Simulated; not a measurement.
## Which way does CsBr + KCl ⇌ CsCl + KBr run?

Plane-wave DFT with scalar-relativistic PAW potentials, cutoff 420 eV, Γ-centred meshes chosen by cell and gap, Gaussian smearing with energies taken to zero width. Every cell was relaxed (cell and atoms) in a run of its own, within the symmetry of its start. Functional: PBE.

Total energies hold large constants for each element; a whole number of eV per atom of each element is taken off below, which cancels in a balanced reaction.

| compound | lowest structure computed | structures tried | V (Å³/atom) | gap on mesh (eV) | E (eV per formula unit, common shift removed) |
| --- | --- | --- | --- | --- | --- |
| CsBr | Fm-3m | 4 | 50.01 | 4.29 | -3.5624 |
| KCl | Fm-3m | 5 | 32.43 | 5.05 | -4.2261 |
| CsCl | Fm-3m | 3 | 44.27 | 4.84 | -4.2292 |
| KBr | Fm-3m | 2 | 37.59 | 4.32 | -3.5040 |

Question: Work out the reaction energy at 0 K.

Answer: ΔE = E(CsCl) + E(KBr) − E(CsBr) − E(KCl) = 0.055 eV, or 5.3 kJ per mole of reaction (13.8 meV/atom). The left side is lower: Cs takes Br and K takes Cl. The smaller cation ends with the smaller anion, the pairing that gives the greater sum of ionic lattice energies, which go as 1/(r₊ + r₋). The margin is under 15 meV/atom, within the error of the functional, so another functional could turn the sign. All four are computed as solids; where they are solids at ordinary conditions entropy changes little. A lower structure that wasn't tried would shift the value, and mixed crystals may lie lower than either side. This functional puts CsBr lowest in Fm-3m, which isn't its usual phase at room temperature. This functional puts CsCl lowest in Fm-3m, which isn't its usual phase at room temperature.

Spin-orbit coupling is left out, which matters for the bands of heavy elements.

Timing: 4 timed runs behind this (PBE cell relaxation; inputs of 2 atoms) took 1.5 to 7.7 s of wall time each, on 1 to 8 threads of various Arm Neoverse and Intel Xeon processors (where recorded). Some hosts were shared, so the times are rough. The program was a development build.
